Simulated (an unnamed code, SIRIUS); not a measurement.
## Fitting the PBEsol energy curve of GdBi

The structure is cubic, space group Fm-3m (No. 225). Conventional cell: a = 6.388 Å, b = 6.388 Å, c = 6.388 Å, α = 90.00°, β = 90.00°, γ = 90.00°. Around Bi (site symmetry m-3m) lie 6 Gd at 3.19 Å. Gd (site symmetry m-3m) is surrounded by 6 Bi at 3.19 Å.

The cell is a database's computed one, not the measured one.

The cell was scaled at fixed shape and fractions and run with SIRIUS, all-electron FP-LAPW, apw+lo standard; PBEsol, k mesh 7 × 7 × 7 on the cell of 2 atoms, fermi-dirac occupations of 0.05 eV, collinear spin, ferromagnetic start, no spin-orbit coupling. Energies are those that the program minimises, any entropy of the smearing included. For a metal such a mesh isn't converged to the digits shown. The magnetic state is the one that the start led to, which needn't be the lowest. Plain semilocal runs treat an open f shell poorly.

```tsv
V (Å³/atom)	energy over the lowest row (meV/atom)
30.6333	0.98
31.2850	0.00
31.9368	2.97
32.5886	?
33.2403	21.58
33.8921	35.53
34.5439	52.71
```

Task: Fit the third-order Birch-Murnaghan form, give V0, B0 and B′, and predict the energy left open.

Result: With y = (V0/V)^(2/3), E = E0 + (9 V0 B0/16) [(y - 1)³ B′ + (y - 1)² (6 - 4y)]. Least squares through the rows shown give V0 = 31.1209 Å³/atom, E0 = -0.31 meV, B0 = 54.23 GPa (1 eV/Å³ = 160.218 GPa) and B′ = 4.29, with a largest miss of 0.18 meV, so B0 and B′ are loose. At V = 32.5886 the form with these constants gives 10.49 meV; the run gave 10.41 meV an atom. Other set-ups at this level, from all their volumes (Å³/atom, GPa): unnamed code, all-electron LAPW, scalar-relativistic: V0 31.216, B0 55.13.

Wall times with 2 atoms in the input: PBEsol equation of state in the unnamed code, 3.8 min on 2 threads of Arm Neoverse N1. Each time covers all that its run computed. The hosts were shared with other jobs. The unnamed code was a development build.
